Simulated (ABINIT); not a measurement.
Crystal: BaF2.

```
CELL_PARAMETERS angstrom
4.45539 0.00000 0.00000
-2.22770 3.85848 0.00000
0.00000 0.00000 6.21667
ATOMIC_POSITIONS crystal
Ba 0.66667 0.33333 0.75000
Ba 0.33333 0.66667 0.25000
F 0.33333 0.66667 0.75000
F 0.66667 0.33333 0.25000
F 0.00000 0.00000 0.00000
F 0.00000 0.00000 0.50000
```

The cell comes from a database or a generator and needn't be the stable form of this composition.

```yaml
Program: ABINIT 10.8.3 (patched build)
Task: relaxation of cell and atoms
Functional: LDA
Potentials_or_basis: JTH PAW LDA v2.0
Cutoff: 626 eV
k_mesh: 7 × 7 × 5
Occupations: fermi-dirac, width 0.05 eV
Spin: no spin polarisation
```

At the start: pressure -6.8 GPa; volume 17.81 Å³/atom.

How do energy, volume and symmetry change on relaxing?

Over 8 steps the energy falls by 45.4 meV/atom and the volume is 15.77 Å³/atom (-11.4 %); space group P6_3/mmc (No. 194, to 0.05 Å).

Step by step:
```
step  energy change (eV)  largest force (eV/Å)  pressure (GPa)  volume (Å³)
   1              0.0000                0.0000           -6.75       106.87
   2             -0.0862                0.0000           -5.63       104.68
   3             -0.2339                0.0000            1.03        95.40
   4             -0.2420                0.0000           -0.27        96.72
   5             -0.2462                0.0000           -0.44        96.76
   6             -0.2706                0.0000           -0.67        95.56
   7             -0.2722                0.0000           -0.25        94.90
   8             -0.2724                0.0000           -0.01        94.65
```

Final structure:
```
CELL_PARAMETERS angstrom
4.34312 0.00000 0.00000
-2.17156 3.76125 0.00000
0.00000 0.00000 5.79404
ATOMIC_POSITIONS crystal
Ba 0.66667 0.33333 0.75000
Ba 0.33333 0.66667 0.25000
F 0.33333 0.66667 0.75000
F 0.66667 0.33333 0.25000
F 0.00000 0.00000 0.00000
F 0.00000 0.00000 0.50000
```

Caveat: this set's barium file shifts pressures by 1.5 GPa and gaps by 0.1 eV against other sets.

Cost: the LDA cell relaxation behind this (6 atoms in its input) took 4.3 min of wall time on 4 MPI ranks of Arm Neoverse V2. The command was `mpirun --bind-to none -np 4 abinit run.abi > log 2>&1`. The host was shared, so the time is rough.
